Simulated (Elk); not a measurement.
A run of Elk 11.2.3 (patched build) is set up as follows.

File elk.in:

```
tasks
  0

xctype
  22

rgkmax
  10.0

gmaxvr
  20.0

lmaxapw
  10

lmaxo
  10

nrmtscf
  1.5

nxlo
  2

lorbcnd
  .true.

nempty
  8

epspot
  1e-06

epsengy
  1e-05

maxscl
  120

stype
  3

swidth
  0.001837466

tforce
  .true.

sppath
  './'

avec
  -0.02102509286 3.69482464421 3.66958735182
  3.72479003137 0.01198275336 3.63657950560
  3.71225547799 3.64928413434 0.02451541701

atoms
  1
  'Pd.in'
  1
  0.0238370000 -0.0169870000 -0.0029670000   0.000 0.000 0.000

ngridk
  12 12 12
```

Pd.in

```
 'Pd'                                       : spsymb
 'palladium'                                : spname
  -46.0000                                  : spzn
   193991.7927                              : spmass
  0.294884E-06    2.4000    40.2224    500    : rminsp, rmt, rmaxsp, nrmt
  14                                        : nstsp
   1   0   1   2.00000  T                   : nsp, lsp, ksp, occsp, spcore
   2   0   1   2.00000  T
   2   1   1   2.00000  T
   2   1   2   4.00000  T
   3   0   1   2.00000  T
   3   1   1   2.00000  T
   3   1   2   4.00000  T
   3   2   2   4.00000  T
   3   2   3   6.00000  T
   4   0   1   2.00000  F
   4   1   1   2.00000  F
   4   1   2   4.00000  F
   4   2   2   4.00000  F
   4   2   3   6.00000  F
   1                                        : apword
    0.1500   0  F                           : apwe0, apwdm, apwve
   0                                        : nlx
   6                                        : nlorb
   0   2                                    : lorbl, lorbord
    0.1500   0  F                           : lorbe0, lorbdm, lorbve
    0.1500   1  F
   1   2                                    : lorbl, lorbord
    0.1500   0  F                           : lorbe0, lorbdm, lorbve
    0.1500   1  F
   2   2                                    : lorbl, lorbord
    0.1500   0  F                           : lorbe0, lorbdm, lorbve
    0.1500   1  F
   0   2                                    : lorbl, lorbord
    0.1500   0  F                           : lorbe0, lorbdm, lorbve
   -3.1379   0  T
   1   2                                    : lorbl, lorbord
    0.1500   0  F                           : lorbe0, lorbdm, lorbve
   -1.8352   0  T
   2   2                                    : lorbl, lorbord
    0.1500   0  F                           : lorbe0, lorbdm, lorbve
   -0.1522   0  T
```

Potentials or basis: APW+lo converged.

Run with:

```bash
$ OMP_NUM_THREADS=2 elk
```

Problem. Estimate the density of states at the Fermi level.

Solution. 2.38 states/eV per cell.

Problem. Predict the band gap on the k mesh.

Solution. None (metal or under the smearing width).

Timing: the PBEsol single point behind this took 3.6 min of wall time on 2 threads of Arm Neoverse V2. The host was shared, so the time is rough.
